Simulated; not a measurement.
**Structure search for NaAu₂**

Level of theory: DFT PBE, scalar-relativistic, plane waves, PAW. All cells share a 420 eV cutoff and Γ-centred k meshes spaced at most about 0.3 Å⁻¹ (about 0.25 or finer for metals, 2π included). No spin polarisation.

The zero of energy is the elements' standard structures at the same level; no fitted shifts are applied.

All energies are static (0 K, no zero-point motion). Larger cells and other orderings weren't all tried, so the list isn't exhaustive. For metals, differences of a few meV/atom aren't resolved. Spin–orbit coupling, which can matter for Au, is left out.

Invented guesses and database cells were relaxed alike, and ends that match in structure were merged. ΔE counts from the first row. Coordination counts all near atoms (those within 1.25 times the shortest distance at each site; a plus sign parts nearer from farther groups). The ends were matched against large subsets of the Crystallography Open Database and the Materials Project, so a missing match doesn't prove that a structure is unreported.

| # | reached from | type and space group | atoms | Å³/atom | coordination | ΔE (meV/atom) | gap on mesh (eV) | in databases |
| --- | --- | --- | --- | --- | --- | --- | --- | --- |
| 1 | a cell as deposited in COD | cubic Laves (C15), Fd-3m (No. 227) | 6 | 20.9 | Na 16, Au 6+6 | 0 | 0.00 | COD |
| 2 | close-packed layers stacked ABC | P-3m1 (No. 164) | 3 | 18.9 | Na 12, Au 12 | 262 | 0.00 | no match |
| 3 | CdBr2 type (R-3m) | R-3m (No. 166) | 3 | 18.9 | Na 12, Au 12 | 262 | 0.00 | no match |

The lowest: Space group Fd-3m (No. 227), cubic, a = 7.941 Å. Na has 12 Au at 3.29 Å and 4 Na at 3.44 Å; around Au lie 6 Au at 2.81 Å and 6 Na at 3.29 Å. Its energy over the elements is −0.37 eV/atom. It is a structure that the Crystallography Open Database (COD) lists.

```
Na Au
1.0
     0.00000    3.97044    3.97044
     3.97044    0.00000    3.97044
     3.97044    3.97044    0.00000
Na Au
2 4
Direct
  0.25000 0.25000 0.25000
  0.00000 0.00000 0.00000
  0.62500 0.12500 0.62500
  0.62500 0.62500 0.12500
  0.12500 0.62500 0.62500
  0.62500 0.62500 0.62500
```

The second: Space group P-3m1 (No. 164), trigonal, a = 2.964 Å, c = 7.461 Å. Na has 6 Na at 2.96 Å and 6 Au at 3.01 Å; Au has 9 Au at 2.96–3.04 Å and 3 Na at 3.01 Å. Counting all near atoms, the first has Na 16, Au 6+6 and the second has Na 12, Au 12. Cells relaxed within their symmetry can be saddle points.

```cif
data_structure
_symmetry_space_group_name_H-M 'P 1'
_symmetry_Int_Tables_number 1
_cell_length_a 2.9645
_cell_length_b 2.9645
_cell_length_c 7.4608
_cell_angle_alpha 90.000
_cell_angle_beta 90.000
_cell_angle_gamma 120.000
_cell_volume 56.78
loop_
_atom_site_label
_atom_site_type_symbol
_atom_site_fract_x
_atom_site_fract_y
_atom_site_fract_z
_atom_site_occupancy
Na1 Na 0.00000 0.00000 0.00000 1
Au1 Au 0.33333 0.66667 0.33130 1
Au2 Au 0.66667 0.33333 0.66870 1
```

Some candidate types were left out of the draw beforehand, so a known form may be missing.
